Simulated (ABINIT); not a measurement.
A run of ABINIT 10.8.3 (patched build) is set up as follows.

The input run.abi:

```
# Pseudopotentials
pp_dirpath "./"
pseudos "Ru.GGA_PBE-JTH.xml, Al.GGA_PBE-JTH.xml"

# Structure
structure "poscar:POSCAR"
natom 3

# Plane-wave basis
ecut 15.0
pawecutdg 30.0

# k points
kptopt 1
ngkpt 12 12 12
nshiftk 1
shiftk 0.0 0.0 0.0

# Exchange and correlation
ixc 11

# Bands and occupations
nband 15
occopt 3
tsmear 0.00183747

# SCF cycle
nstep 100
tolvrs 1.0e-9

# Output
iomode 3
prtwf 0
prtden 0
prteig 0
prtebands 0
enunit 2
```

Contents of POSCAR:

```
Al2Ru
1.0
   -1.5604216200      1.5604216200      4.2218055900
    1.5604216200     -1.5604216200      4.2218055900
    1.5604216200      1.5604216200     -4.2218055900
Ru Al
1 2
Direct
    0.0000000000      0.0000000000      0.0000000000  Ru
    0.3407978100      0.3407978100      0.0000000000  Al
    0.6592021900      0.6592021900      0.0000000000  Al
```

Potentials or basis: JTH PAW PBE v2.0.

The run is started by

```console
$ abinit run.abi > log 2>&1
```

Problem. Predict the largest force.

Solution. 0.067 eV/Å.

Problem. Predict the band gap on the k mesh.

Solution. None (metal or under the smearing width).

Stress tensor (GPa, compression positive):
```
4.34 0.00 0.00
0.00 4.34 0.00
0.00 0.00 3.50
```

The PBE single point behind this (3 atoms in its input) took 84 s on one thread of Arm Neoverse V2. The host was shared with other jobs.
